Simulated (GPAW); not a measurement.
# In2Pt (Damiaoite) (Fm-3m) in GPAW: convergence with plane-wave cutoff (eV)

Aim: find how far plane-wave cutoff (eV) must go before the results for In2Pt (Damiaoite) settle, at LDA. This setting moves, with any that are tied to it; all else stays.

Program: GPAW 26.7.0. These are calculated values, not measurements. Logs are shortened: lines on timing, memory, paths and dates and some standing lists are left out, and cuts for length are marked. The log counts tension as positive stress, the text compression.

### Step 1. The structure

It takes space group Fm-3m (No. 225, cubic). Conventional cell: a = 6.364 Å, b = 6.364 Å, c = 6.364 Å, α = 90.00°, β = 90.00°, γ = 90.00°. Pt (site symmetry m-3m) has 8 In at 2.76 Å as nearest neighbours. In (site symmetry -43m) has 4 Pt at 2.76 Å as nearest neighbours.

### Step 2. With plane-wave cutoff (eV) 200

run.py

```python
from ase.dft.bandgap import bandgap
from ase.io import read, write
from ase.units import GPa
from gpaw import GPAW, PW

atoms = read('POSCAR')

calc = GPAW(mode=PW(200),
            xc='LDA',
            kpts={'size': (6, 6, 6), 'gamma': True},
            occupations={'name': 'fermi-dirac', 'width': 0.05},
            nbands=35,
            convergence={'density': 1e-05, 'energy': 1e-05},
            maxiter=100,
            txt='gpaw.txt')
atoms.calc = calc
energy = atoms.get_potential_energy()
forces = atoms.get_forces()
stress = atoms.get_stress()
calc.write('gs.gpw')
write('result.traj', atoms)
print(f'Energy: {energy:.6f} eV')
print('Forces (eV/A):')
print(forces.round(4))
print('Stress (GPa):', (stress / GPa).round(3))
print('Fermi level:', round(calc.get_fermi_level(), 4), 'eV')
print(f'Gap: {bandgap(calc)[0]:.4f} eV, direct: {bandgap(calc, direct=True)[0]:.4f} eV')
```

POSCAR

```
In2Pt
1.0
    0.0000000000      3.1820000000      3.1820000000
    3.1820000000      0.0000000000      3.1820000000
    3.1820000000      3.1820000000      0.0000000000
Pt In
1 2
Direct
    0.0000000000      0.0000000000      0.0000000000
    0.7500000000      0.7500000000      0.7500000000
    0.2500000000      0.2500000000      0.2500000000
```

Potentials or basis: the program's PAW data sets (release 1.2.1) made for this functional, pw.

Started as:

```sh
$ OMP_NUM_THREADS=1 python run.py
```

Wall time 5.6 s (1 thread of Arm Neoverse V2, shared host); peak memory 0.13 GiB.

Results:

```
Free energy            : -12.8574 eV
Pressure               : -30.7 GPa
Band gap on the k mesh : none (metal or under the smearing width)
```

### Step 3. With plane-wave cutoff (eV) 250

run.py: that of step 2 with these lines changed.

```diff
@@ -7,3 +7,3 @@
 
-calc = GPAW(mode=PW(200),
+calc = GPAW(mode=PW(250),
             xc='LDA',
```

POSCAR is that of step 2.

Potentials or basis: the program's PAW data sets (release 1.2.1) made for this functional, pw.

Started as:

```sh
$ OMP_NUM_THREADS=1 python run.py
```

Wall time 8.8 s (1 thread of Arm Neoverse V2, shared host); peak memory 0.14 GiB.

What came out:

```
Free energy            : -14.3285 eV
Pressure               : -7.3 GPa
Band gap on the k mesh : none (metal or under the smearing width)
```

### Step 4. With plane-wave cutoff (eV) 300

run.py: that of step 3 with these lines changed.

```diff
@@ -7,3 +7,3 @@
 
-calc = GPAW(mode=PW(250),
+calc = GPAW(mode=PW(300),
             xc='LDA',
```

POSCAR is that of step 3.

Started as:

```sh
$ OMP_NUM_THREADS=1 python run.py
```

Run time: 9.9 s. Hardware: 1 thread of Arm Neoverse V2, shared host; peak memory 0.14 GiB.

What came out:

```yaml
Free_energy: -14.9244 eV
Pressure: -9.6 GPa
Band_gap_on_the_k_mesh: none (metal or under the smearing width)
```

### Step 5. With plane-wave cutoff (eV) 350

run.py: that of step 4 with these lines changed.

```diff
@@ -7,3 +7,3 @@
 
-calc = GPAW(mode=PW(300),
+calc = GPAW(mode=PW(350),
             xc='LDA',
```

POSCAR is that of step 4.

Started as:

```sh
$ OMP_NUM_THREADS=1 python run.py
```

It took 9.5 s on 1 thread of Arm Neoverse V2, shared host; peak memory 0.15 GiB.

What came out:

```yaml
Free_energy: -15.5463 eV
Pressure: -9.5 GPa
Band_gap_on_the_k_mesh: none (metal or under the smearing width)
```

### Step 6. With plane-wave cutoff (eV) 400

run.py: that of step 5 with these lines changed.

```diff
@@ -7,3 +7,3 @@
 
-calc = GPAW(mode=PW(350),
+calc = GPAW(mode=PW(400),
             xc='LDA',
```

POSCAR is that of step 5.

Potentials or basis: the program's PAW data sets (release 1.2.1) made for this functional, pw.

Started as:

```sh
$ OMP_NUM_THREADS=1 python run.py
```

Wall time 14 s (1 thread of Arm Neoverse V2, shared host); peak memory 0.15 GiB.

Results:

- Free energy: -15.9815 eV
- Pressure: -7.1 GPa
- Band gap on the k mesh: none (metal or under the smearing width)

### Step 7. With plane-wave cutoff (eV) 500

run.py: that of step 6 with these lines changed.

```diff
@@ -7,3 +7,3 @@
 
-calc = GPAW(mode=PW(400),
+calc = GPAW(mode=PW(500),
             xc='LDA',
```

POSCAR is that of step 6.

Started as:

```sh
$ OMP_NUM_THREADS=1 python run.py
```

Run time: 18 s. Hardware: 1 thread of Arm Neoverse V2, shared host; peak memory 0.17 GiB.

Results (log left out):

```yaml
Free_energy: -16.2860 eV
Pressure: -3.8 GPa
Band_gap_on_the_k_mesh: none (metal or under the smearing width)
```

### Step 8. With plane-wave cutoff (eV) 600

run.py: that of step 7 with these lines changed.

```diff
@@ -7,3 +7,3 @@
 
-calc = GPAW(mode=PW(500),
+calc = GPAW(mode=PW(600),
             xc='LDA',
```

POSCAR is that of step 7.

Started as:

```sh
$ OMP_NUM_THREADS=1 python run.py
```

It took 24 s on 1 thread of Arm Neoverse V2, shared host; peak memory 0.19 GiB.

It converged, with:

* Free energy: -16.3221 eV
* Pressure: -3.0 GPa
* Band gap on the k mesh: none (metal or under the smearing width)

### Step 9. With plane-wave cutoff (eV) 800

run.py: that of step 8 with these lines changed.

```diff
@@ -7,3 +7,3 @@
 
-calc = GPAW(mode=PW(600),
+calc = GPAW(mode=PW(800),
             xc='LDA',
```

POSCAR is that of step 8.

Potentials or basis: the program's PAW data sets (release 1.2.1) made for this functional, pw.

Started as:

```sh
$ OMP_NUM_THREADS=1 python run.py
```

Wall time 34 s (1 thread of Arm Neoverse V2, shared host); peak memory 0.22 GiB.

Results (log left out):

```yaml
Free_energy: -16.3248 eV
Pressure: -3.0 GPa
Band_gap_on_the_k_mesh: none (metal or under the smearing width)
```

### Step 10. With plane-wave cutoff (eV) 1000

run.py: that of step 9 with these lines changed.

```diff
@@ -7,3 +7,3 @@
 
-calc = GPAW(mode=PW(800),
+calc = GPAW(mode=PW(1000),
             xc='LDA',
```

POSCAR is that of step 9.

Potentials or basis: the program's PAW data sets (release 1.2.1) made for this functional, pw.

Started as:

```sh
$ OMP_NUM_THREADS=1 python run.py
```

gpaw.txt:

```text
__  _  _
 | _ |_)|_||  |
 |__||  | ||/\| - 26.7.0

Input parameters:
  mode=PW(ecut=1000.0),
  convergence={'density': 1e-05, 'energy': 1e-05},
  kpts=MonkhorstPack(size=(6, 6, 6), gamma=True),
  maxiter=100,
  nbands=35,
  occupations=Occupations(name='fermi-dirac', width=0.05),
  xc=XC(name='LDA')

Diagonalizing LCAO Hamiltonian
Converting LCAO to pw mode

                      In

            In

       Pt

Atoms  # Å, Bohr magnetons
|   | symbol |        x |        y |        z |    initial magnetic moments |
|---|--------|----------|----------|----------|-----------------------------|
| 0 |     Pt | 0.000000 | 0.000000 | 0.000000 | ( 0.0000,  0.0000,  0.0000) |
| 1 |     In | 4.773000 | 4.773000 | 4.773000 | ( 0.0000,  0.0000,  0.0000) |
| 2 |     In | 1.591000 | 1.591000 | 1.591000 | ( 0.0000,  0.0000,  0.0000) |

Unit cell  # Å
| periodic |        x |        y |        z |  lengths |    angles |
|----------|----------|----------|----------|----------|-----------|
|      yes | 0.000000 | 3.182000 | 3.182000 | 4.500028 | 60.000000 |
|      yes | 3.182000 | 0.000000 | 3.182000 | 4.500028 | 60.000000 |
|      yes | 3.182000 | 3.182000 | 0.000000 | 4.500028 | 60.000000 |

Number of symmetries: 48
Symmetry operations  # r_c * U_cc + t_c -> r_c
|    | kind |            matrix            |
|----|------|------------------------------|
|  0 |  σ   |  1, 0, 0,  1, 0,-1,  1,-1, 0 |
|  1 |  C2  |  1, 0, 0,  1,-1, 0,  1, 0,-1 |
|  2 |  E   |  1, 0, 0,  0, 1, 0,  0, 0, 1 |
|  3 |  σ   |  1, 0, 0,  0, 0, 1,  0, 1, 0 |
|  4 |  C4  |  1, 0,-1,  1, 0, 0,  1,-1, 0 |
|  5 |  S6  |  1, 0,-1,  1,-1, 0,  1, 0, 0 |
|  6 |  σ   |  1, 0,-1,  0, 1,-1,  0, 0,-1 |
|  7 |  C3  |  1, 0,-1,  0, 0,-1,  0, 1,-1 |
|  8 |  S6  |  1,-1, 0,  1, 0, 0,  1, 0,-1 |
|  9 |  C4  |  1,-1, 0,  1, 0,-1,  1, 0, 0 |
| 10 |  C3  |  1,-1, 0,  0,-1, 1,  0,-1, 0 |
| 11 |  σ   |  1,-1, 0,  0,-1, 0,  0,-1, 1 |
| 12 |  σ   |  0, 1, 0,  1, 0, 0,  0, 0, 1 |
| 13 |  C4  |  0, 1, 0,  0, 1,-1, -1, 1, 0 |
| 14 |  C3  |  0, 1, 0,  0, 0, 1,  1, 0, 0 |
| 15 |  S6  |  0, 1, 0, -1, 1, 0,  0, 1,-1 |
| 16 |  C2  |  0, 1,-1,  1, 0,-1,  0, 0,-1 |
| 17 |  σ   |  0, 1,-1,  0, 1, 0, -1, 1, 0 |
| 18 |  S4  |  0, 1,-1,  0, 0,-1,  1, 0,-1 |
| 19 |  C4  |  0, 1,-1, -1, 1, 0,  0, 1, 0 |
| 20 |  C3  |  0, 0, 1,  1, 0, 0,  0, 1, 0 |
| 21 |  σ   |  0, 0, 1,  0, 1, 0,  1, 0, 0 |
| 22 |  S6  |  0, 0, 1,  0,-1, 1, -1, 0, 1 |
| 23 |  C4  |  0, 0, 1, -1, 0, 1,  0,-1, 1 |
| 24 |  S4  |  0, 0,-1,  1, 0,-1,  0, 1,-1 |
| 25 |  C3  |  0, 0,-1,  0, 1,-1,  1, 0,-1 |
| 26 |  C2  |  0, 0,-1,  0,-1, 0, -1, 0, 0 |
| 27 |  S6  |  0, 0,-1, -1, 0, 0,  0,-1, 0 |
| 28 |  S4  |  0,-1, 1,  1,-1, 0,  0,-1, 0 |
| 29 |  C4  |  0,-1, 1,  0, 0, 1, -1, 0, 1 |
| 30 |  C2  |  0,-1, 1,  0,-1, 0,  1,-1, 0 |
| 31 |  σ   |  0,-1, 1, -1, 0, 1,  0, 0, 1 |
| 32 |  C3  |  0,-1, 0,  1,-1, 0,  0,-1, 1 |
| 33 |  S6  |  0,-1, 0,  0, 0,-1, -1, 0, 0 |
| 34 |  S4  |  0,-1, 0,  0,-1, 1,  1,-1, 0 |
| 35 |  C2  |  0,-1, 0, -1, 0, 0,  0, 0,-1 |
| 36 |  C2  | -1, 1, 0,  0, 1, 0,  0, 1,-1 |
| 37 |  S6  | -1, 1, 0,  0, 1,-1,  0, 1, 0 |
| 38 |  S4  | -1, 1, 0, -1, 0, 1, -1, 0, 0 |
| 39 |  C3  | -1, 1, 0, -1, 0, 0, -1, 0, 1 |
| 40 |  S6  | -1, 0, 1,  0, 0, 1,  0,-1, 1 |
| 41 |  C2  | -1, 0, 1,  0,-1, 1,  0, 0, 1 |
| 42 |  C3  | -1, 0, 1, -1, 1, 0, -1, 0, 0 |
| 43 |  S4  | -1, 0, 1, -1, 0, 0, -1, 1, 0 |
| 44 |  C2  | -1, 0, 0,  0, 0,-1,  0,-1, 0 |
| 45 |  i   | -1, 0, 0,  0,-1, 0,  0, 0,-1 |
| 46 |  σ   | -1, 0, 0, -1, 1, 0, -1, 0, 1 |
| 47 |  C2  | -1, 0, 0, -1, 0, 1, -1, 1, 0 |

BZ-sampling:
  Number of BZ points: 216
  Number of IBZ points: 16

  Monkhorst-Pack size: [6, 6, 6]
  Monkhorst-Pack shift: [0.08333333333333333, 0.08333333333333333, 0.08333333333333333]

K-points  # in reciprocal-cell coordinates
|     |                                coordinates |     weight |
|-----|--------------------------------------------|------------|
|   0 | (  0.00000000,   0.00000000,   0.00000000) | 0.00462963 |
|   1 | (  0.16666667,   0.16666667,   0.00000000) | 0.02777778 |
|   2 | (  0.16666667,   0.16666667,   0.16666667) | 0.03703704 |
|   3 | (  0.33333333,   0.16666667,   0.16666667) | 0.05555556 |
|   4 | (  0.33333333,   0.33333333,  -0.33333333) | 0.05555556 |
|   5 | (  0.33333333,   0.33333333,   0.00000000) | 0.02777778 |
|   6 | (  0.33333333,   0.33333333,   0.16666667) | 0.11111111 |
|   7 | (  0.33333333,   0.33333333,   0.33333333) | 0.03703704 |
|   8 | (  0.50000000,   0.33333333,  -0.33333333) | 0.11111111 |
|   9 | (  0.50000000,   0.33333333,  -0.16666667) | 0.05555556 |
| ... |                                            |            |
|  15 | (  0.50000000,   0.50000000,   0.50000000) | 0.01851852 |

Plane wave coefficients: 4656
Cutoff: 1000.0 eV

Spin-components: 1 (collinear spins)
Bands:           35
Projectors:      18
Spin-degeneracy: 2
Datatype:        complex128

Parallelization:
  kpt:    1
  domain: 1
  band:   1

Density:
  Valence electrons: 42.0
  Components: 1
  Grid points: [35 35 35]
  Charge: 0.0  # |e|

Potential:
  Grid points: [35 35 35]

species:
  Pt:
    name:    Platinum
    Z:       78.0
    valence: 16
    core:    62
    charge:  0.0  # [|e|]
    compensation charges:
      type: gauss
      rc: 0.41  # [Å]
      lmax: 2
    cutoffs:
      filter: 2.26  # [Å]
      core: 2.26  # [Å]
    projectors
    | kind |    occ | energy [eV] | rcut [Å] |
    |------|--------|-------------|----------|
    |   6s |  1.000 |      -5.930 |    1.307 |
    |   5p |  6.000 |     -56.318 |    1.371 |
    |   6p |  0.000 |      -0.962 |    1.371 |
    |   5d |  9.000 |      -6.387 |    1.307 |
    |    s |        |      21.281 |    1.307 |
    |    d |        |      20.825 |    1.307 |

    Using partial waves for Pt as LCAO basis

  In:
    name:    Indium
    Z:       49.0
    valence: 13
    core:    36
    charge:  0.0  # [|e|]
    compensation charges:
      type: gauss
      rc: 0.36  # [Å]
      lmax: 2
    cutoffs:
      filter: 2.09  # [Å]
      core: 2.48  # [Å]
    projectors
    | kind |    occ | energy [eV] | rcut [Å] |
    |------|--------|-------------|----------|
    |   5s |  2.000 |      -8.474 |    1.185 |
    |   5p |  1.000 |      -2.700 |    1.244 |
    |   4d | 10.000 |     -18.723 |    1.148 |
    |    s |        |      18.738 |    1.185 |
    |    p |        |      24.512 |    1.244 |
    |    d |        |       8.489 |    1.148 |

    Using partial waves for In as LCAO basis

Reference energy: -819765.329712  # eV

eigensolver:
  PPCG
  Converge bands: occupied
  niter=2

density mixing:
  MSR1-Mixer
  Pratt-step length: 0.05
  Maximum mixing coefficient: 0.75
  Old densities: 10
  SVD Regularization: 0.005
  Good broyden scale: 1.0
  Trust region scale: 1.0
  Backstep threshold: 4.0
  History deletion threshold: 6.0
  Fourier metric: weight=20.0, sigma=0.015

occupation numbers:
  Fermi-Dirac:
    width: 0.0500  # eV

poisson solver:
  ecut: 8000.0  # eV

xc functional:
  name: None

convergence criteria:
- Maximum integral of absolute [dens]ity change: 1e-05 electrons / valence electron
- Maximum [total energy] change in last 3 cyles: 1e-05 eV / valence electron
- Maximum integral of absolute [eigenst]ate change: 4e-08 eV^2 / valence electron
maximum number of iterations: 100

SCF iterations
|iter     | |      energy | eigst |  dens |
|---------|-|-------------|-------|-------|
|iter:   1| |  -16.828904 | +0.34 |       |
|iter:   2| |  -16.777387 | -1.81 | -1.31 |
|iter:   3| |  -16.336903 | -2.09 | -1.34 |
|iter:   4| |  -16.322564 | -3.55 | -1.95 |
|iter:   5| |  -16.321006 | -4.32 | -2.38 |
|iter:   6| |  -16.321068 | -5.02 | -2.91 |
|iter:   7| |  -16.320988c| -5.82 | -3.43 |
|iter:   8| |  -16.320988c| -7.32 | -4.18 |
|iter:   9| |  -16.320986c| -7.82c| -4.52 |
|iter:  10| |  -16.320986c| -8.70c| -5.47c|

Converged in 10 steps
Energy contributions relative to reference atoms: (reference = -819765.329712)

Energy contributions:
  Kinetic:          15.643944
  Coulomb:         -14.543922
  Zero:             -0.323925
  External:          0.000000
  Xc:              -17.092357
  Entropy:          -0.009451
  Spinorbit:         0.000000
  ----------------------------
  Free energy:     -16.325711
  Extrapolated:    -16.320986

dipole moment: (-21.874195, -21.874195, -21.874195)  # |e|*Ang

Fermi level: 7.924
Eigenvalues  # (at kpt = [0.000, 0.000, 0.000])
| band index |      eig [eV] | occ [0-2] |
|------------|---------------|-----------|
|          0 |       -44.701 |     2.000 |
|        ... |               |           |
|         11 |        -5.839 |     2.000 |
|         12 |        -5.839 |     2.000 |
|         13 |        -1.991 |     2.000 |
|         14 |         3.748 |     2.000 |
|         15 |         3.748 |     2.000 |
|         16 |         3.748 |     2.000 |
[... 8 lines left out ...]
|         25 |        12.775 |     0.000 |
|         26 |        13.707 |     0.000 |
|        ... |               |           |
|         34 |        25.983 |     0.000 |

No gap
No difference between direct/indirect transitions

Forces  # eV/Ang
|        x |        y |        z |
|----------|----------|----------|
| -0.00000 | -0.00000 | -0.00000 |  # Pt   0
|  0.00000 |  0.00000 |  0.00000 |  # In   1
| -0.00000 |  0.00000 | -0.00000 |  # In   2

Stress tensor  # eV/Ang^3
|        x |         y |         z |
|----------|-----------|-----------|
| 0.018563 |  0.000000 |  0.000000 |
| 0.000000 |  0.018563 | -0.000000 |
| 0.000000 | -0.000000 |  0.018563 |

# Writing to gs.gpw (mode='')
```

stdout:

```text
Energy: -16.320986 eV
Forces (eV/A):
[[-0. -0. -0.]
 [ 0.  0.  0.]
 [-0.  0. -0.]]
Stress (GPa): [ 2.974  2.974  2.974 -0.     0.     0.   ]
Fermi level: 7.9239 eV
Gap: 0.0000 eV, direct: 0.0000 eV
```

It took 53 s on 1 thread of Arm Neoverse V2, shared host; peak memory 0.28 GiB.

What came out:

* Free energy: -16.3257 eV
* Pressure: -3.0 GPa
* Band gap on the k mesh: none (metal or under the smearing width)

### Step 11. Result

```tsv
plane-wave cutoff (eV)	energy less the tightest run, at zero smearing (meV/atom)	pressure (GPa)	SCF cycles	CPU time (s)	peak memory (GiB)
200	1156.08	-30.69	10	5.6	0.13
250	665.73	-7.29	10	8.8	0.14
300	467.08	-9.57	10	9.9	0.14
350	259.78	-9.45	10	9.5	0.15
400	114.71	-7.15	10	14	0.15
500	13.24	-3.77	10	18	0.17
600	1.21	-3.04	10	24	0.19
800	0.29	-2.98	10	34	0.22
1000	0.00	-2.97	10	53	0.28
```

Against the tightest run, the energy stays within 1 meV/atom from 800 on; the pressure stays within 0.1 GPa from 600 on. The tightest run that finished is the yardstick and may itself not be fully converged.
